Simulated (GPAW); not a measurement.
Crystal: MgO.

```
Mg O
1.0
     0.00000    2.09700    2.09700
     2.09700    0.00000    2.09700
     2.09700    2.09700    0.00000
Mg O
1 1
Cartesian
  0.0000 0.0000 0.0000
  2.0970 2.0970 2.0970
```

The cell is a database's computed one.

* Program: GPAW 26.7.0
* Task: relaxation of cell and atoms
* Functional: RPBE
* Dispersion: D3(BJ)
* Potentials or basis: the program's PAW data sets (release 1.2.1) made for this functional
* Cutoff: 800 eV
* Basis: pw
* k mesh: 11 × 11 × 11
* Occupations: fermi-dirac, width 0.05 eV
* Spin: no spin polarisation

At the start: pressure -14.4 GPa; volume 9.22 Å³/atom.

Where does the relaxation end?

Over 4 steps the energy falls by 34.4 meV/atom and the volume is 8.50 Å³/atom (-7.8 %); space group Fm-3m (No. 225, to 0.05 Å).

The path:
| step | energy change (eV) | largest force (eV/Å) | pressure (GPa) | volume (Å³) |
| --- | --- | --- | --- | --- |
| 1 | 0.0000 | 0.0000 | -14.45 | 18.44 |
| 2 | -0.0263 | 0.0000 | -11.72 | 18.12 |
| 3 | -0.0682 | 0.0000 | 1.29 | 16.89 |
| 4 | -0.0687 | 0.0000 | -0.09 | 17.00 |

Final structure:
```yaml
crystal:
  lattice:
    - [0.00000, 2.04091, 2.04091]
    - [2.04091, 0.00000, 2.04091]
    - [2.04091, 2.04091, 0.00000]
  atoms:
    - { symbol: Mg, position: [0.00000, 0.00000, 0.00000] }
    - { symbol: O, position: [0.50000, 0.50000, 0.50000] }
```

Caveat: the real-space grid changes only in steps as the cell moves.

The RPBE+D3(BJ) cell relaxation behind this (2 atoms in its input) took 38 s of wall time on one thread of Arm Neoverse V2. The host was shared, so the time is rough.
